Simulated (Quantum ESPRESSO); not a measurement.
A run of Quantum ESPRESSO 7.5:

Contents of pw.in:

```
&CONTROL
  calculation = 'scf'
  prefix = 'pwscf'
  outdir = './tmp'
  pseudo_dir = './pseudo'
  tprnfor = .true.
  tstress = .true.
  disk_io = 'low'
/
&SYSTEM
  ibrav = 0
  nat = 2
  ntyp = 2
  ecutwfc = 62
  nbnd = 16
  input_dft = 'XC-000I-000I-120L-135L-000I-000I'
  occupations = 'smearing'
  smearing = 'fd'
  degauss = 0.00367493
/
&ELECTRONS
  conv_thr = 4d-10
  electron_maxstep = 120
  mixing_beta = 0.5
/
ATOMIC_SPECIES
Tl   204.3800 Tl_ONCV_PBE-1.2.upf
Br    79.9040 Br_ONCV_PBE-1.2.upf
CELL_PARAMETERS angstrom
   3.9800000000    0.0000000000    0.0000000000
   0.0000000000    3.9800000000    0.0000000000
   0.0000000000    0.0000000000    3.9800000000
ATOMIC_POSITIONS crystal
Tl     0.0000000000    0.0000000000    0.0000000000
Br     0.5000000000    0.5000000000    0.5000000000
K_POINTS automatic
7 7 7 0 0 0
```

File bands.in:

```
&CONTROL
  calculation = 'bands'
  prefix = 'pwscf'
  outdir = './tmp'
  pseudo_dir = './pseudo'
  disk_io = 'low'
  verbosity = 'high'
/
&SYSTEM
  ibrav = 0
  nat = 2
  ntyp = 2
  ecutwfc = 62
  nbnd = 16
  input_dft = 'XC-000I-000I-120L-135L-000I-000I'
  occupations = 'smearing'
  smearing = 'fd'
  degauss = 0.00367493
/
&ELECTRONS
  conv_thr = 1d-08
  electron_maxstep = 120
  mixing_beta = 0.5
  diago_full_acc = .true.
  startingwfc = 'random'
/
ATOMIC_SPECIES
Tl   204.3800 Tl_ONCV_PBE-1.2.upf
Br    79.9040 Br_ONCV_PBE-1.2.upf
CELL_PARAMETERS angstrom
   3.9800000000    0.0000000000    0.0000000000
   0.0000000000    3.9800000000    0.0000000000
   0.0000000000    0.0000000000    3.9800000000
ATOMIC_POSITIONS crystal
Tl     0.0000000000    0.0000000000    0.0000000000
Br     0.5000000000    0.5000000000    0.5000000000
K_POINTS crystal
60
 0.0000000000  0.0000000000  0.0000000000 1
 0.0000000000  0.0714285714  0.0000000000 1
 0.0000000000  0.1428571429  0.0000000000 1
 0.0000000000  0.2142857143  0.0000000000 1
 0.0000000000  0.2857142857  0.0000000000 1
 0.0000000000  0.3571428571  0.0000000000 1
 0.0000000000  0.4285714286  0.0000000000 1
 0.0000000000  0.5000000000  0.0000000000 1
 0.0714285714  0.5000000000  0.0000000000 1
 0.1428571429  0.5000000000  0.0000000000 1
 0.2142857143  0.5000000000  0.0000000000 1
 0.2857142857  0.5000000000  0.0000000000 1
 0.3571428571  0.5000000000  0.0000000000 1
 0.4285714286  0.5000000000  0.0000000000 1
 0.5000000000  0.5000000000  0.0000000000 1
 0.4545454545  0.4545454545  0.0000000000 1
 0.4090909091  0.4090909091  0.0000000000 1
 0.3636363636  0.3636363636  0.0000000000 1
 0.3181818182  0.3181818182  0.0000000000 1
 0.2727272727  0.2727272727  0.0000000000 1
 0.2272727273  0.2272727273  0.0000000000 1
 0.1818181818  0.1818181818  0.0000000000 1
 0.1363636364  0.1363636364  0.0000000000 1
 0.0909090909  0.0909090909  0.0000000000 1
 0.0454545455  0.0454545455  0.0000000000 1
 0.0000000000  0.0000000000  0.0000000000 1
 0.0357142857  0.0357142857  0.0357142857 1
 0.0714285714  0.0714285714  0.0714285714 1
 0.1071428571  0.1071428571  0.1071428571 1
 0.1428571429  0.1428571429  0.1428571429 1
 0.1785714286  0.1785714286  0.1785714286 1
 0.2142857143  0.2142857143  0.2142857143 1
 0.2500000000  0.2500000000  0.2500000000 1
 0.2857142857  0.2857142857  0.2857142857 1
 0.3214285714  0.3214285714  0.3214285714 1
 0.3571428571  0.3571428571  0.3571428571 1
 0.3928571429  0.3928571429  0.3928571429 1
 0.4285714286  0.4285714286  0.4285714286 1
 0.4642857143  0.4642857143  0.4642857143 1
 0.5000000000  0.5000000000  0.5000000000 1
 0.4545454545  0.5000000000  0.4545454545 1
 0.4090909091  0.5000000000  0.4090909091 1
 0.3636363636  0.5000000000  0.3636363636 1
 0.3181818182  0.5000000000  0.3181818182 1
 0.2727272727  0.5000000000  0.2727272727 1
 0.2272727273  0.5000000000  0.2272727273 1
 0.1818181818  0.5000000000  0.1818181818 1
 0.1363636364  0.5000000000  0.1363636364 1
 0.0909090909  0.5000000000  0.0909090909 1
 0.0454545455  0.5000000000  0.0454545455 1
 0.0000000000  0.5000000000  0.0000000000 1
 0.5000000000  0.5000000000  0.0000000000 1
 0.5000000000  0.5000000000  0.0625000000 1
 0.5000000000  0.5000000000  0.1250000000 1
 0.5000000000  0.5000000000  0.1875000000 1
 0.5000000000  0.5000000000  0.2500000000 1
 0.5000000000  0.5000000000  0.3125000000 1
 0.5000000000  0.5000000000  0.3750000000 1
 0.5000000000  0.5000000000  0.4375000000 1
 0.5000000000  0.5000000000  0.5000000000 1
```

Potentials or basis: SG15 PBE 1.2.

Run with:

```console
$ OMP_NUM_THREADS=1 pw.x -in pw.in > pw.out
$ OMP_NUM_THREADS=1 pw.x -in bands.in > bands.out
```

Hardware: 1 thread of Intel(R) Xeon(R) Platinum 8259CL CPU @ 2.50GHz (Skylake/Cascade Lake), with other jobs on the host.

Task: Estimate the wall time of this run.

Result: Wall time 110 s on 1 thread of Intel(R) Xeon(R) Platinum 8259CL CPU @ 2.50GHz (Skylake/Cascade Lake), on a shared host, peak memory 0.1 GiB. Counts: scf iterations 9, k pools 1, bands 16, k points 20, g dense 28113.
